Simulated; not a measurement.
The system is LiO.

```xyz
2
Lattice="2.5381 0.0000 0.0000 0.0000 2.5381 0.0000 0.0000 0.0000 2.5381" Properties=species:S:1:pos:R:3 pbc="T T T"
O     0.0000    0.0000    0.0000
Li    1.2691    1.2691    1.2691
```

The cell comes from a database or a generator and needn't be the stable form of this composition.

* Program: an electronic-structure code
* Task: relaxation of cell and atoms
* Functional: r2SCAN
* Dispersion: D4
* Potentials or basis: built-in PAW
* Cutoff: 500 eV (not typed: the program's choice for these potentials)
* k mesh: 10 × 10 × 10
* Occupations: fermi-dirac, width 0.05 eV
* Spin: no spin polarisation

At the start: volume 8.18 Å³/atom.

Question: Where does the relaxation end?

Answer: It ends after 8 steps and the volume is 7.38 Å³/atom (-9.7 %); space group Pm-3m (No. 221, to 0.05 Å).

The path:
```tsv
step	energy change (eV)	largest force (eV/Å)	volume (Å³)
1	0.0000	0.0000	16.35
2	-0.0297	0.0000	15.67
3	-0.0456	0.0000	14.58
4	-0.0461	0.0000	14.77
5	-0.0461	0.0000	14.75
6	-0.0454	0.0000	14.75
7	-0.0454	0.0000	14.76
8	-0.0454	0.0000	14.76
```

Final structure:
```yaml
crystal:
  lattice:
    - [2.45300, 0.00000, 0.00000]
    - [0.00000, 2.45300, 0.00000]
    - [0.00000, 0.00000, 2.45300]
  atoms:
    - { symbol: O, position: [0.00000, 0.00000, 0.00000] }
    - { symbol: Li, position: [0.50000, 0.50000, 0.50000] }
```

Caveat: the plane-wave basis is chosen anew once the cell has moved, so the energies of steps on either side of that aren't comparable; an odd number of electrons without spin polarisation forces a metal; a magnetic or distorted state may lie lower; pairwise dispersion overbinds metals, which lowers pressure and volume; the PAW data sets come from PBE, with cores solved anew for the run's functional, which leaves a small shift of forces and pressure.

Cost: the r2SCAN+D4 cell relaxation behind this (2 atoms in its input) took 9.6 s (wall time) on 2 threads of Arm Neoverse V1, with a peak memory of 0.31 GiB. Command: `dft run input.yaml --threads 2 --pin off --max-ram 5632MiB --backend cpu --events-out ev --progress --plain --runs-dir out`. The host was shared, and the program was a development build.
